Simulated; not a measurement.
## MgRh: no result

The cell (2 atoms) is MgRh as a measured crystal structure (space group Pm-3m). Source: COD entry 1539836; it may be a high-temperature, high-pressure or metastable form.

Computed with an electronic-structure code, DFT, PBE, PAW, plane waves, scalar-relativistic.

```yaml
crystal:
  lattice:
    - [3.0992, 0.0, 0.0]
    - [0.0, 3.0992, 0.0]
    - [0.0, 0.0, 3.0992]
  atoms:
    - { symbol: Rh, position: [0.5, 0.5, 0.5] }
    - { symbol: Mg, position: [0.0, 0.0, 0.0] }
hamiltonian:
  xc: pbe
  pseudopotentials: { kind: paw }
basis:
  ecutwfc: 420
kpoints:
  mp_grid: { grid: [8, 8, 8] }
scf:
  occupations: { method: fermi_dirac, width: 0.1 }
  lower_state_search: "off"
  algorithm: density_mixing
  max_iter: 100
  mixing: { algorithm: anderson, ndim: 1, beta: 1.0, preconditioner: kerker }
output:
  forces: true
  stress: true
```

The starting density is a sum of atomic densities corrected by a trained network, so it is already close to self-consistency.

The run was started with:
```sh
dft run input.yaml --threads 2 --pin off --max-ram 5120MiB --backend cpu --events-out ev --progress --plain --runs-dir out
```

It took 5.3 s on 2 threads of Arm Neoverse V1, on a shared host, peak memory 0.25 GiB.

| iteration | Harris–Foulkes energy + 8328 (eV) | density residual (eV) |
| --- | --- | --- |
| 1 | 0.4275 | 4.26e-03 |
| 2 | 0.4264 | 2.89e-03 |
| 3 | 0.4264 | 3.17e-03 |
| 4 | 0.4264 | 3.15e-03 |
| 5 | 0.4263 | 3.31e-03 |
| 6 | 0.4263 | 3.42e-03 |
| 10 | 0.4262 | 3.98e-03 |
| 19 | 0.4259 | 5.60e-03 |
| 28 | 0.4256 | 7.90e-03 |
| 37 | 0.4250 | 1.11e-02 |
| 46 | 0.4243 | 1.56e-02 |
| 55 | 0.4232 | 2.20e-02 |
| 64 | 0.4217 | 3.11e-02 |
| 73 | 0.4195 | 4.42e-02 |
| 82 | 0.4162 | 6.34e-02 |
| 91 | 0.4114 | 9.21e-02 |
| 96 | 0.4077 | 1.14e-01 |
| 97 | 0.4069 | 1.19e-01 |
| 98 | 0.4060 | 1.24e-01 |
| 99 | 0.4053 | 1.29e-01 |
| 100 | 0.4041 | 1.35e-01 |

The run ends with: did not converge after 100 iterations: dr2 = 1.35e-1 (threshold 1.00e-7), under the density mixer `anderson` [...]

Q: What is the cause, and what cures it?

A: The residual grows instead of falling: it starts at 4.3e-03 eV and lies around 7e-02 eV in the last third of the run, so the iteration is unstable (each step overshoots). The setting at fault is “linear mixing, β 1.0, Kerker”: with the default settings (MSR1 mixing, preconditioner none) the same cell converges in 6 iterations, with no gap on the k-mesh. Simple mixing is stable only while β stays under 2 divided by the largest eigenvalue of the (preconditioned) dielectric matrix; here it overshoots. Changes that cure it: β lowered to 0.25 (31 iterations); mixing history raised to 8 (5 iterations); a switch to direct minimisation allowed after 20 iterations, with a limit of 100 (24 iterations). No help: preconditioner removed (cycles, last residual 1e+04 eV).
